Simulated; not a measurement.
# SnSb2Te4: properties at the relaxed cell

One table from this session's results is given with a row withheld; the runs are named, their logs left out.

Method: DFT PBE, scalar-relativistic, plane waves, PAW.

### The system as given

Symmetry: R-3m, No. 166, trigonal system. Conventional cell: a = 4.386 Å, b = 4.386 Å, c = 42.666 Å, α = 90.00°, β = 90.00°, γ = 120.00°. Around Sn (site symmetry -3m) lie 6 Te at 3.18 Å. Around Sb (site symmetry 3m) lie 6 Te at 3.03 to 3.22 Å. Te (site symmetry 3m) is surrounded by 3 Sb at 3.03 Å. Te (site symmetry 3m) is surrounded by 3 Sn at 3.18 Å and 3 Sb at 3.22 Å.

As a file:

```
CELL_PARAMETERS angstrom
2.19300 1.26613 14.22183
-2.19300 1.26613 14.22183
0.00000 -2.53226 14.22183
ATOMIC_POSITIONS crystal
Sn 0.00000 0.00000 0.00000
Sb 0.57527 0.57527 0.57527
Sb 0.42473 0.42473 0.42473
Te 0.86960 0.86960 0.86960
Te 0.13040 0.13040 0.13040
Te 0.71156 0.71156 0.71156
Te 0.28844 0.28844 0.28844
```

It goes back to an entry of the Materials Project.

It is the result of an earlier relaxation at this level (volume 33.85 Å³/atom; gap on the mesh: 0.33 eV).

Set-up of the first run:

The input, input.yaml:

```yaml
crystal:
  lattice:
    - [2.1708494436, 1.2533405107, 14.0781701897]
    - [-2.1708494436, 1.2533405107, 14.0781701897]
    - [0.0, -2.5066810213, 14.0781701897]
  atoms:
    - { symbol: Sn, position: [0.0, 0.0, 0.0] }
    - { symbol: Sb, position: [0.5752680596, 0.5752680596, 0.5752680596] }
    - { symbol: Sb, position: [0.4247319404, 0.4247319404, 0.4247319404] }
    - { symbol: Te, position: [0.8696042782, 0.8696042782, 0.8696042782] }
    - { symbol: Te, position: [0.1303957218, 0.1303957218, 0.1303957218] }
    - { symbol: Te, position: [0.7115615769, 0.7115615769, 0.7115615769] }
    - { symbol: Te, position: [0.2884384231, 0.2884384231, 0.2884384231] }
basis:
  ecutwfc: 420
kpoints:
  mp_grid: { grid: [9, 9, 9] }
hamiltonian:
  xc: pbe
scf:
  occupations: { method: gaussian, width: 0.02 }
output:
  forces: true
  stress: true
  eigenvalues: true
relax:
  adjacent_minimum: "off"
  f_tol: 0.01
  max_steps: 30
  cell: { stress_tol: 0.1, fix: [volume] }
```

Started as:

```bash
dft run input.yaml --threads 4 --pin off --max-ram 10240MiB --backend cpu --events-out ev --progress --plain --runs-dir out
```

Steps of the session up to this table: Volume × 0.97; The cell scaled to 1.03 of its volume; Point at V/V0 = 0.94; Point at V/V0 = 1.06; Point at V/V0 = 0.91; Point at V/V0 = 1.10; Volume × 0.88.

One table of the session follows, with a row left open; its other results are not shown here.

It belongs to the step «Fit of the equation of state». 

```
volume (Å³/atom)  energy above the lowest point (meV/atom)  pressure (GPa)  gap on the mesh (eV)
          29.786                                      53.6            5.34                  0.08
          30.801                                      26.1            3.40                  0.15
          31.817                                       9.7            1.86                  0.14
          32.832                                       1.9            0.69                  0.19
          33.847                                       0.0            0.02                  0.33
          34.863                                         ?               ?                     ?
          35.878                                       2.6           -0.24                  0.55
          37.232                                       4.2           -0.15                  0.61
```

**Question.** Estimate the row for volume (Å³/atom) = 34.863.

Worked estimate for «energy above the lowest point (meV/atom)». A straight line through the neighbours (33.847, 0.0) and (35.878, 2.6) gives 0.0 + (2.6 − 0.0) × (34.863 − 33.847) / (35.878 − 33.847) = 1.3; a parabola fitted to 4 rows on both sides gives 1.0.

**Answer.** energy above the lowest point (meV/atom): 1.0; pressure (GPa): -0.25; gap on the mesh (eV): 0.49. In «energy above the lowest point (meV/atom)» the line misses by +0.3 and the parabola by 0.0.

Wall-clock times with 7 atoms in the input, where recorded: PBE fixed-volume relaxation (7 runs), 54 to 96 s each on 4 threads of Intel Xeon Platinum 8488C (Sapphire Rapids); PBE cell relaxation, 1.8 min on 4 threads of Arm Neoverse V2. The times give a sense of scale, and aren't a controlled comparison. The hosts were shared, and the program was a development build.
